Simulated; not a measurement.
Runs of the program on Sr2HN. Symmetry: R-3m, No. 166, trigonal system. Conventional cell: a = 3.813 Å, b = 3.813 Å, c = 18.907 Å, α = 90.00°, β = 90.00°, γ = 120.00°. Around Sr (site symmetry 3m) lie 3 N at 2.59 Å and 3 H at 2.84 Å. N (site symmetry -3m) is surrounded by 6 Sr at 2.59 Å. H (site symmetry -3m) has 6 Sr at 2.84 Å as nearest neighbours. The cell comes from a database or a generator and needn't be the stable form of this composition.

```tsv
screening (1/Å)	share of exact exchange	gap on the mesh (eV)	pressure (GPa)	largest force (eV/Å)
0.4	0.25	2.33	-0.5	0.15
0.2	0.4	3.29	-1.2	0.31
0.2	0.5	(a)	-1.6	0.38
0.1	0.25	3.02	-0.6	(b)
0.2	0.25	2.71	-0.6	0.19
```

Alike in all rows: task single point; level HSE06 form with a typed share of exact exchange; potentials or basis built-in PAW; no spin polarisation; cell as given; k mesh 4 × 4 × 4; cutoff (eV) 420; smearing fermi-dirac 0.05 eV; the mesh is coarse, so values aren't converged.

**Question.** Estimate the missing entries.

**Answer.** (a) 3.70; (b) 0.20.

Caveats: all runs use coarse meshes; the PAW data sets come from PBE, with cores solved anew for the run's functional, which leaves a small shift of forces and pressure; the thresholds are loose for stress.

A k mesh can miss the band edges, and the runs leave out spin-orbit coupling on Sr.

Runs at the PBE level aren't shown here.

Timing: 5 timed runs behind this (inputs of 4 atoms) took 30 to 50 s of wall time each (median 37 s), on 2 threads of Intel Xeon at 2.7 GHz. Launch command: `dft run input.yaml --threads 2 --pin off --max-ram 5632MiB --backend cpu --events-out ev --progress --plain --runs-dir out`. The hosts were shared with other jobs. The program was a development build.
